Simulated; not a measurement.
# BAs (F-43m), a vibration from a frozen displacement

Level of theory: DFT PBE, scalar-relativistic, plane waves, PAW. The runs took a 420 eV cutoff, a Γ-centred 6×6×6 mesh and Gaussian smearing (0.05 eV). No spin polarisation. Energies are free energies at this smearing, counted from the undisturbed cell; pressure is positive in compression.

Reference structure (relaxed at this level):

```
CELL_PARAMETERS angstrom
4.80882 0.00000 0.00000
0.00000 -4.80882 0.00000
0.00000 0.00000 -4.80882
ATOMIC_POSITIONS crystal
B 0.00000 0.00000 0.00000
B 0.50000 0.50000 0.00000
B 0.50000 0.00000 0.50000
B 0.00000 0.50000 0.50000
As 0.75000 0.75000 0.75000
As 0.25000 0.25000 0.75000
As 0.25000 0.75000 0.25000
As 0.75000 0.25000 0.25000
```

Atom 5 (As) is moved by x along the Cartesian unit vector (-0.707, 0.707, 0.000); the cell and all other atoms stay fixed. The cell's volume is 111.20 Å³; the moved atoms weigh 74.922 u together and the others 268.005 u. Some rows repeat others by symmetry and weren't run.

| x (Å) | ΔE (meV/cell) | total force on the moved atoms along the move (eV/Å) | pressure (GPa) |
| --- | --- | --- | --- |
| -0.4500 | 2003.34 | 9.2263 | 4.3134 |
| -0.4050 | 1611.49 | 8.1948 | 3.4558 |
| -0.3600 | 1265.31 | 7.1964 | 2.7063 |
| -0.3150 | 963.36 | 6.2289 | 2.0600 |
| -0.2700 | 704.29 | 5.2893 | 1.5111 |
| -0.2250 | 486.99 | 4.3720 | 1.0542 |
| -0.1800 | 310.54 | 3.4733 | 0.6853 |
| -0.1350 | 174.16 | 2.5901 | 0.4015 |
| -0.0900 | 77.24 | 1.7194 | 0.2005 |
| 0.0000 | 0.00 | 0.0000 | 0.0410 |
| 0.0900 | 77.24 | -1.7194 | 0.2005 |
| 0.1350 | 174.16 | -2.5901 | 0.4015 |
| 0.1800 | 310.54 | -3.4733 | 0.6853 |
| 0.2250 | 486.99 | -4.3720 | 1.0542 |
| 0.2700 | 704.29 | -5.2893 | 1.5111 |
| 0.3150 | 963.36 | -6.2289 | 2.0600 |
| 0.3600 | 1265.31 | -7.1964 | 2.7063 |
| 0.4050 | 1611.49 | -8.1948 | 3.4558 |
| 0.4500 | 2003.34 | -9.2263 | 4.3134 |

**Question.** What frequency belongs to this motion?

**Answer.** The force constant is k = −dF/dx = 19.104 eV/Å², from the parabola through x = -0.0900, 0 and 0.0900. In every cell the moved atoms swing against the rest, so the mass is μ = m₁m₂/(m₁ + m₂) = 58.553 u, and ν̃ = 521.5 cm⁻¹ × √(|k|/μ) = 298 cm⁻¹. The pattern needn't be a normal mode: ν̃² is then a weighted mean of the squared nonzero frequencies at the zone centre of this cell, taken without macroscopic field, so it lies between the lowest and the highest of them.

**Question.** How far does the harmonic law reach?

**Answer.** At x = -0.450 Å, kx²/2 = 1934.33 meV against the computed 2003.34 meV (+3.6 %): the well is still close to harmonic there.

**Question.** The pressure changes with x². What does that say about the frequency under compression?

**Answer.** With E = k(V)x²/2, k ∝ V^(−2γ) and x scaling with the cell as V^(1/3), P − P0 = −∂E/∂V = (2γ − 2/3) ΔE/V. At x = 0.1350 Å, V(P − P0) = 111.20 × 0.36050 / 160.2 eV = 250.21 meV and ΔE = 174.16 meV, so γ = 1/3 + V(P − P0)/(2ΔE) = 1.05. This is the Grüneisen parameter of the motion under uniform scaling of the cell: shrinking the cell evenly by 1 % in volume raises the frequency by about 1.05 %.

The arsenic atom sits in a stiff, nearly harmonic well, as expected for short, strongly covalent B–As bonds with little polarity. Moving it along ⟨110⟩ shortens one of its four bonds and stretches another, while the remaining two change length only at second order. The odd terms therefore cancel, and the slight hardening at large amplitude probably reflects repulsion in the shortened bond outweighing the softening of the stretched one.

The 298 cm⁻¹ should not be read as the Raman line of BAs, which lies far higher and is carried mainly by the light boron. Displacing one arsenic out of four also brings in folded zone-boundary vibrations, including acoustic ones dominated by arsenic. The positive Grüneisen parameter is likewise a composite weighted towards the stiff modes, so it does not rule out transverse acoustic modes that soften under compression. Symmetry also allows a force perpendicular to the move, growing as x², so a path free to bend would probably be softer at large amplitude than this straight one.

Run times: 10 of the runs behind this (PBE single point; inputs of 8 atoms) took 3.8 to 17 s of wall time each (median 14 s), on one thread of Intel Xeon 6975P-C (Granite Rapids). Launch command: `dft run input.yaml --threads 1 --pin off --max-ram 2560MiB --backend cpu --events-out ev --progress --plain --runs-dir out`. The hosts were shared, and the program was a development build.
